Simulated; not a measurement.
# Li8PbO6: a short molecular-dynamics run

Aim: set Li8PbO6 (a database structure, 15 atoms, not relaxed) in motion for 30 steps of 1 fs under a Langevin thermostat at 300 K, and see how temperature, energy and positions respond.

All numbers below are computed with an electronic-structure code (DFT PBE, plane waves, PAW, scalar-relativistic, no spin polarisation).

## 1. The starting structure

The cell holds 15 atoms (Li8O6Pb): a = 5.548 Å, b = 5.548 Å, c = 6.120 Å, α = 116.95°, β = 90.00°, γ = 120.00°.

Coordinates:

```cif
data_structure
_symmetry_space_group_name_H-M 'P 1'
_symmetry_Int_Tables_number 1
_cell_length_a 5.5481
_cell_length_b 5.5481
_cell_length_c 6.1200
_cell_angle_alpha 116.954
_cell_angle_beta 90.000
_cell_angle_gamma 120.000
_cell_volume 139.01
loop_
_atom_site_label
_atom_site_type_symbol
_atom_site_fract_x
_atom_site_fract_y
_atom_site_fract_z
_atom_site_occupancy
Pb1 Pb 0.00000 0.00000 0.00000 1
O1 O 0.39750 0.15400 0.25050 1
O2 O 0.09650 0.49400 0.25050 1
O3 O 0.75650 0.85300 0.25050 1
O4 O 0.60250 0.84600 0.74950 1
O5 O 0.90350 0.50600 0.74950 1
O6 O 0.24350 0.14700 0.74950 1
Li1 Li 0.35060 0.70120 0.05180 1
Li2 Li 0.64940 0.29880 0.94820 1
Li3 Li 0.49290 0.59580 0.35970 1
Li4 Li 0.76390 0.25680 0.35970 1
Li5 Li 0.10290 0.86680 0.35970 1
Li6 Li 0.50710 0.40420 0.64030 1
Li7 Li 0.23610 0.74320 0.64030 1
Li8 Li 0.89710 0.13320 0.64030 1
```

## 2. Dynamics

input.yaml

```yaml
crystal:
  lattice:
    - [5.54806063, 0.0, 0.0]
    - [-2.77403032, 4.80476145, -1.69e-06]
    - [0.0, -3.20317247, 5.21475713]
  atoms:
    - { symbol: Pb, position: [0.0, 0.0, 0.0] }
    - { symbol: O, position: [0.3975, 0.154, 0.2505] }
    - { symbol: O, position: [0.0965, 0.494, 0.2505] }
    - { symbol: O, position: [0.7565, 0.853, 0.2505] }
    - { symbol: O, position: [0.6025, 0.846, 0.7495] }
    - { symbol: O, position: [0.9035, 0.506, 0.7495] }
    - { symbol: O, position: [0.2435, 0.147, 0.7495] }
    - { symbol: Li, position: [0.3506, 0.7012, 0.0518] }
    - { symbol: Li, position: [0.6494, 0.2988, 0.9482] }
    - { symbol: Li, position: [0.4929, 0.5958, 0.3597] }
    - { symbol: Li, position: [0.7639, 0.2568, 0.3597] }
    - { symbol: Li, position: [0.1029, 0.8668, 0.3597] }
    - { symbol: Li, position: [0.5071, 0.4042, 0.6403] }
    - { symbol: Li, position: [0.2361, 0.7432, 0.6403] }
    - { symbol: Li, position: [0.8971, 0.1332, 0.6403] }
kpoints:
  mp_grid: { grid: [3, 4, 3] }
magnetization:
  spin_polarized: false
scf:
  occupations: { method: cold, width: 0.15 }
hamiltonian:
  pseudopotentials: { kind: paw }
  xc: pbe
basis:
  ecutwfc: 420
md:
  timestep: 1.0
  n_steps: 30
  ensemble: nvt_langevin
  temperature: 300.0
  initial_velocities: maxwell_boltzmann
  seed: 300179
```

Launch:

```sh
dft run input.yaml --threads 2 --pin off --max-ram 2560MiB --backend cpu --events-out ev --progress --plain --runs-dir out
```

The log of the run, cut to the lines that bear on the results:

```text
Warning: md: disabling space-group detection — thermal motion breaks the input geometry's symmetry, so no spatial operation reduces the k-mesh or symmetrises the density; time reversal is kept, so that k and −k are solved as one point where they differ and the mesh holds both, and exact [...]
Warning: RAYON_NUM_THREADS=2 ignored (pool sized by the plan → 2); use --threads N
[...]
Pseudopotentials: kind: paw
Pseudopotential: Pb, paw, valence charge 14, recommended cutoff 420 eV (normal), Pb.paw
Pseudopotential: O, paw, valence charge 6, recommended cutoff 420 eV (normal), O.paw
Pseudopotential: Li, paw, valence charge 3, recommended cutoff 420 eV (normal), Li.paw
Functional definition: PBE
[...]
Crystal: 15 atoms, lattice volume = 139.010 Å³
Basis set: ecut = 420 eV, 2711 PW (Γ), exchange–correlation on 80×80×90 points (8 copies of the dense FFT grid, shifted against one another)
Bands: 52, of which v1, the nominal top of the filled ones, is band 37 counted from 1 (36 counted from 0)
Symmetry: 1 space group operations
k-points: 19 of 36 (time reversal used)
[...]
SCF iter   1: F=—  HF=-16959.093273 eV  |F-HF|=—  |Δ(HF+E_count)|=         —  Δρ=9.01e-4  dr2=7.02e-4  ethr=1.77e-3  ⟨swp⟩=8.8  Hψ=5308  notcnv=0  defer=60
[...]
md step     0: t =     0.00 fs  T =   280.0 K  F+E_penalty+E_count = -16959.09247632 eV  E_kin = 0.542892 eV  (6 SCF iters)
[...]
md step     7: t =     7.00 fs  T =   223.6 K  F+E_penalty+E_count = -16958.91525231 eV  E_kin = 0.433471 eV  (4 SCF iters)
[...]
md step    14: t =    14.00 fs  T =   112.0 K  F+E_penalty+E_count = -16958.69750850 eV  E_kin = 0.217158 eV  (4 SCF iters)
[...]
md step    21: t =    21.00 fs  T =   158.2 K  F+E_penalty+E_count = -16958.71243190 eV  E_kin = 0.306830 eV  (4 SCF iters)
[...]
md step    28: t =    28.00 fs  T =   155.3 K  F+E_penalty+E_count = -16958.80166959 eV  E_kin = 0.301066 eV  (4 SCF iters)
md step    29: t =    29.00 fs  T =   162.4 K  F+E_penalty+E_count = -16958.81025827 eV  E_kin = 0.314935 eV  (4 SCF iters)
[...]
md step    30: t =    30.00 fs  T =   162.9 K  F+E_penalty+E_count = -16958.81782906 eV  E_kin = 0.315927 eV  (6 SCF iters)
SCF converged after 6 iterations
Stability not checked: this state was not tested for a lower state beside it, because cold or Methfessel-Paxton smearing, or corrected tetrahedra, fill the levels in a way that the test cannot read (fill_not_monotonic; see scf.lower_state_search)
Free energy (F): -16958.817829 eV
[...]
E sigma→0 (E₀):  -16958.817829 eV
Fermi energy:    5.871224 eV
Step filling:    the computed levels leave a gap of 2.4328 eV = 16.2 smearing widths at the electron count; against every level under it full and every level over it empty, smearing changes F+E_penalty+E_count by -4.84e-32 meV and its σ→0 estimate by -6.15e-29 meV
[...]
--- Forces (eV/Å), atoms counted from 1 ---
  atom   1  Pb     0.34777061    -0.10556490    -0.33371728
  atom   2  O      0.05033803     0.17215439    -0.28114133
  atom   3  O     -0.40910854     0.36926588     0.33326439
  atom   4  O      0.04478195     0.23261864     0.13276707
  atom   5  O     -0.09321752    -0.26170915    -0.76074094
  atom   6  O      0.35325387    -0.02185387    -0.29673011
  atom   7  O     -0.51322166     0.21304256     0.27569519
  atom   8  Li    -0.18805162     0.02998226    -0.19642815
[...]
--- MD trajectory: 30 steps, t = 0.0 → 30.0 fs ---
  final state: T = 162.9 K   F+E_penalty+E_count = -16958.81782906 eV   E_kin = 0.315927 eV
```

It took 1.8 min on 2 threads of Arm Neoverse V2, shared host; peak memory 0.5 GiB.

## 3. What the atoms did

The trajectory, every 3 steps (energies from step 0); msd is the mean square displacement from the start, the centre of mass held:

```tsv
time (fs)	T (K)	potential energy change (meV/atom)	msd Li (Å²)	msd O (Å²)	msd Pb (Å²)
0.0	280	0.0	0.000	0.000	0.000
3.0	263	2.6	0.001	0.000	0.000
6.0	243	9.1	0.005	0.001	0.000
9.0	173	17.2	0.010	0.002	0.000
12.0	123	23.7	0.015	0.003	0.000
15.0	108	27.1	0.018	0.004	0.000
18.0	114	27.2	0.019	0.005	0.000
21.0	158	25.3	0.019	0.006	0.000
24.0	165	22.5	0.017	0.008	0.000
27.0	160	20.1	0.016	0.009	0.000
30.0	163	18.3	0.015	0.009	0.000
```

time (fs), T (K) and a bar:
```
      0.0        280 ##############################
      1.0        271 ############################
      3.0        263 ###########################
      4.0        267 ############################
      5.0        259 ##########################
      7.0        224 ####################
      8.0        193 ###############
      9.0        173 ############
     10.0        156 #########
     12.0        123 ###
     13.0        114 #
     14.0        112 #
     16.0        106 
     17.0        106 
     18.0        114 #
     20.0        143 ######
     21.0        158 #########
     22.0        169 ###########
     23.0        154 ########
     25.0        162 ##########
     26.0        154 ########
     27.0        160 #########
     29.0        162 ##########
     30.0        163 ##########
```

## 4. Snapshots as a file

Extended XYZ, with forces in eV/Å:

```xyz
15
Lattice="5.548 0.000 0.000 -2.774 4.805 0.000 0.000 -3.203 5.215" Properties=species:S:1:pos:R:3:forces:R:3 pbc="T T T" time_fs=4.0 T=267 dE=0.0650
Pb    0.001    0.002    0.000    0.086    0.024   -0.155
O     1.752   -0.058    1.311    0.261   -0.200    0.158
O    -0.829    1.569    1.302    0.064   -0.118    0.092
O     1.827    3.282    1.308   -0.060    0.117   -0.005
O     0.981    1.682    3.919    0.240   -0.088   -0.055
O     3.612    0.015    3.918   -0.129    0.183   -0.125
O     0.956   -1.685    3.900   -0.111   -0.254    0.007
Li    0.025    3.204    0.294   -0.031   -0.030   -0.238
Li    2.801   -1.569    4.924   -0.140   -0.089    0.168
Li    1.073    1.658    1.846    0.091    0.094    0.250
Li    3.545    0.073    1.852    0.030    0.129    0.221
Li   -1.843    2.984    1.823   -0.247    0.281    0.447
Li    1.719   -0.074    3.363   -0.245   -0.057   -0.272
Li   -0.754    1.508    3.353   -0.193   -0.077   -0.160
Li    4.584   -1.453    3.363    0.383    0.086   -0.334
15
Lattice="5.548 0.000 0.000 -2.774 4.805 0.000 0.000 -3.203 5.215" Properties=species:S:1:pos:R:3:forces:R:3 pbc="T T T" time_fs=9.0 T=173 dE=0.2578
Pb    0.003    0.004    0.000    0.213    0.096   -0.353
O     1.731   -0.051    1.321    0.556   -0.427    0.145
O    -0.822    1.574    1.297    0.025   -0.213    0.069
O     1.834    3.263    1.305   -0.202    0.134   -0.060
O     0.968    1.692    3.939    0.344   -0.228   -0.038
O     3.606    0.001    3.922   -0.002    0.309   -0.188
O     0.980   -1.679    3.884   -0.315   -0.386    0.165
Li    0.054    3.209    0.319   -0.068   -0.059   -0.302
Li    2.834   -1.524    4.896   -0.339   -0.236    0.225
Li    1.049    1.594    1.811    0.193    0.574    0.417
Li    3.568    0.071    1.832   -0.108    0.103    0.316
Li   -1.869    2.963    1.768   -0.140    0.395    0.760
Li    1.751   -0.029    3.374   -0.469   -0.371   -0.384
Li   -0.754    1.501    3.371   -0.227    0.001   -0.214
Li    4.564   -1.498    3.382    0.539    0.309   -0.556
15
Lattice="5.548 0.000 0.000 -2.774 4.805 0.000 0.000 -3.203 5.215" Properties=species:S:1:pos:R:3:forces:R:3 pbc="T T T" time_fs=13.0 T=114 dE=0.3786
Pb    0.005    0.007    0.000    0.275    0.088   -0.492
O     1.727   -0.054    1.331    0.630   -0.543    0.092
O    -0.811    1.570    1.296   -0.091   -0.120    0.101
O     1.837    3.248    1.299   -0.265    0.169   -0.063
O     0.964    1.704    3.958    0.333   -0.352   -0.085
O     3.597    0.002    3.920    0.140    0.305   -0.245
O     0.996   -1.685    3.870   -0.430   -0.367    0.229
Li    0.073    3.215    0.338   -0.107   -0.074   -0.317
Li    2.847   -1.494    4.881   -0.427   -0.330    0.232
Li    1.035    1.557    1.793    0.252    0.860    0.513
Li    3.586    0.080    1.822   -0.198    0.060    0.371
Li   -1.894    2.964    1.741    0.080    0.285    0.874
Li    1.757   -0.007    3.365   -0.517   -0.509   -0.363
Li   -0.757    1.499    3.384   -0.194    0.043   -0.249
Li    4.566   -1.527    3.376    0.520    0.484   -0.597
15
Lattice="5.548 0.000 0.000 -2.774 4.805 0.000 0.000 -3.203 5.215" Properties=species:S:1:pos:R:3:forces:R:3 pbc="T T T" time_fs=17.0 T=106 dE=0.4122
Pb    0.007    0.009   -0.001    0.332    0.044   -0.553
O     1.727   -0.063    1.345    0.587   -0.501    0.001
O    -0.795    1.563    1.294   -0.268    0.076    0.178
O     1.838    3.238    1.293   -0.307    0.185   -0.038
O     0.963    1.715    3.978    0.278   -0.417   -0.184
O     3.587    0.009    3.914    0.261    0.241   -0.281
O     1.007   -1.694    3.854   -0.498   -0.301    0.264
Li    0.083    3.225    0.349   -0.149   -0.078   -0.300
Li    2.841   -1.474    4.872   -0.401   -0.363    0.198
Li    1.024    1.547    1.785    0.322    0.926    0.543
Li    3.597    0.094    1.820   -0.249    0.005    0.380
Li   -1.920    2.980    1.743    0.371    0.082    0.849
Li    1.758    0.005    3.345   -0.518   -0.555   -0.274
Li   -0.761    1.500    3.391   -0.124    0.057   -0.273
Li    4.589   -1.546    3.359    0.363    0.601   -0.510
15
Lattice="5.548 0.000 0.000 -2.774 4.805 0.000 0.000 -3.203 5.215" Properties=species:S:1:pos:R:3:forces:R:3 pbc="T T T" time_fs=21.0 T=158 dE=0.3800
Pb    0.010    0.012   -0.002    0.363   -0.005   -0.552
O     1.729   -0.075    1.358    0.484   -0.335   -0.061
O    -0.781    1.551    1.295   -0.419    0.300    0.277
O     1.835    3.232    1.288   -0.278    0.202    0.009
O     0.969    1.721    3.997    0.138   -0.404   -0.359
O     3.576    0.017    3.908    0.361    0.178   -0.326
O     1.016   -1.710    3.839   -0.534   -0.152    0.260
Li    0.084    3.231    0.353   -0.171   -0.053   -0.265
Li    2.827   -1.458    4.863   -0.337   -0.383    0.172
Li    1.013    1.562    1.793    0.418    0.780    0.485
Li    3.609    0.109    1.828   -0.326   -0.051    0.319
Li   -1.936    3.005    1.772    0.570   -0.122    0.705
Li    1.750    0.019    3.317   -0.454   -0.591   -0.121
Li   -0.769    1.495    3.392    0.003    0.081   -0.248
Li    4.614   -1.544    3.327    0.181    0.554   -0.295
15
Lattice="5.548 0.000 0.000 -2.774 4.805 0.000 0.000 -3.203 5.215" Properties=species:S:1:pos:R:3:forces:R:3 pbc="T T T" time_fs=26.0 T=154 dE=0.3124
Pb    0.015    0.014   -0.001    0.396   -0.083   -0.481
O     1.740   -0.095    1.370    0.243   -0.025   -0.166
O    -0.774    1.541    1.300   -0.449    0.445    0.351
O     1.826    3.231    1.285   -0.109    0.224    0.096
O     0.978    1.719    4.019   -0.037   -0.326   -0.625
O     3.568    0.024    3.900    0.395    0.089   -0.347
O     1.023   -1.732    3.824   -0.559    0.051    0.254
Li    0.081    3.233    0.349   -0.176    0.002   -0.223
Li    2.811   -1.453    4.859   -0.251   -0.341    0.146
Li    0.997    1.607    1.826    0.509    0.440    0.307
Li    3.617    0.125    1.845   -0.403   -0.108    0.189
Li   -1.935    3.037    1.828    0.596   -0.314    0.389
Li    1.728    0.024    3.271   -0.269   -0.568    0.216
Li   -0.776    1.483    3.386    0.107    0.106   -0.167
Li    4.633   -1.525    3.280    0.007    0.409    0.060
15
Lattice="5.548 0.000 0.000 -2.774 4.805 0.000 0.000 -3.203 5.215" Properties=species:S:1:pos:R:3:forces:R:3 pbc="T T T" time_fs=30.0 T=163 dE=0.2746
Pb    0.020    0.017    0.000    0.348   -0.106   -0.334
O     1.752   -0.111    1.377    0.050    0.172   -0.281
O    -0.769    1.544    1.306   -0.409    0.369    0.333
O     1.818    3.236    1.285    0.045    0.233    0.133
O     0.982    1.714    4.029   -0.093   -0.262   -0.761
O     3.566    0.031    3.890    0.353   -0.022   -0.297
O     1.022   -1.749    3.816   -0.513    0.213    0.276
Li    0.081    3.232    0.341   -0.188    0.030   -0.196
Li    2.799   -1.460    4.862   -0.166   -0.268    0.118
Li    0.992    1.653    1.862    0.479    0.153    0.160
Li    3.606    0.125    1.863   -0.325   -0.046    0.062
Li   -1.926    3.053    1.870    0.552   -0.429    0.098
Li    1.713    0.011    3.238   -0.149   -0.466    0.496
Li   -0.774    1.473    3.383    0.104    0.107   -0.139
Li    4.645   -1.505    3.248   -0.089    0.322    0.333
```

## 5. Results

| quantity | value |
| --- | --- |
| length | 30 steps of 1 fs |
| temperature, first and last step | 280 and 163 K |
| temperature, second half | mean 145 K, from 106 to 169 K |
| potential energy, second half | +24 meV/atom from the start |
| mean square displacement, second half | Li 0.017, O 0.007, Pb 0.000 Å² |

**Reading.** Against a set 300 K the second half averages 145 K, going from 108 to 163 K over that half; 24 meV/atom has gone into potential energy, and a thermostat that acts over some 100 fs has not made it up in 30 fs. No atom gets farther than 0.20 Å from its start, with the drift of the whole removed, against a typical distance of 1.8 Å between sites at the start. 30 fs on 15 atoms is far too short and small for converged averages. The k-mesh is coarse.
